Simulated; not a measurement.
A family in space group Pm-3m

All numbers below come from DFT, LDA, all-electron LAPW, scalar-relativistic.

All cells have space group Pm-3m and are held fixed (conventional cell and sites). Prototypes and MP cells are computed structures that needn't be known or stable phases of these compounds. Gaps are the smallest over the k mesh and a high-symmetry path; Bader charges come from PAW runs of the same cells. Semilocal functionals give too small gaps and can close them; gaps under 0.4 eV may also close off the mesh.

Spin–orbit coupling is left out, though it moves levels of the heavy atoms by tenths of an eV or more.

NbIr3: a = 3.89 Å, b = 3.89 Å, c = 3.89 Å; Nb 1a (0.000 0.000 0.000), Ir 3c (0.000 0.500 0.500); 9×9×9 mesh, smearing 0.03 eV, COD 1538111, reported
CuAu3: a = 3.98 Å, b = 3.98 Å, c = 3.98 Å; Cu 1a (0.000 0.000 0.000), Au 3c (0.000 0.500 0.500); 9×9×9 mesh, smearing 0.05 eV, COD 1510492, reported
HfIr3: a = 3.93 Å, b = 3.93 Å, c = 3.93 Å; Hf 1a (0.000 0.000 0.000), Ir 3c (0.000 0.500 0.500); 11×11×11 mesh, smearing 0.05 eV, COD 1522740, reported
TiPd3: a = 3.82 Å, b = 3.82 Å, c = 3.82 Å; Ti 1a (0.000 0.000 0.000), Pd 3c (0.000 0.500 0.500); 11×11×11 mesh, smearing 0.05 eV, COD 1522883, reported

| compound | P (GPa) | gap (eV) | Bader charges (e) |
| --- | --- | --- | --- |
| NbIr3 | -7.6 | none | Nb +1.51, Ir -0.50 |
| CuAu3 | -5.6 | none | Cu +0.37, Au -0.12 |
| TiPd3 | 2.3 | none | Ti +1.43, Pd -0.48 |

Q: Predict the row of HfIr3 (no spin polarisation).

A: P (GPa): -6.3, gap (eV): none, Bader charges (e): Hf +1.70, Ir -0.57.

Timing: 8 timed runs behind this (inputs of 4 atoms) needed 28 s to 3.4 min of wall time each (median 66 s), on one thread of various Arm Neoverse and Intel Xeon processors. Launch command: `dft run input.yaml --threads 1 --pin off --max-ram 4096MiB --backend cpu --events-out ev --progress --plain --runs-dir out`. The hosts were shared, and the program was a development build.
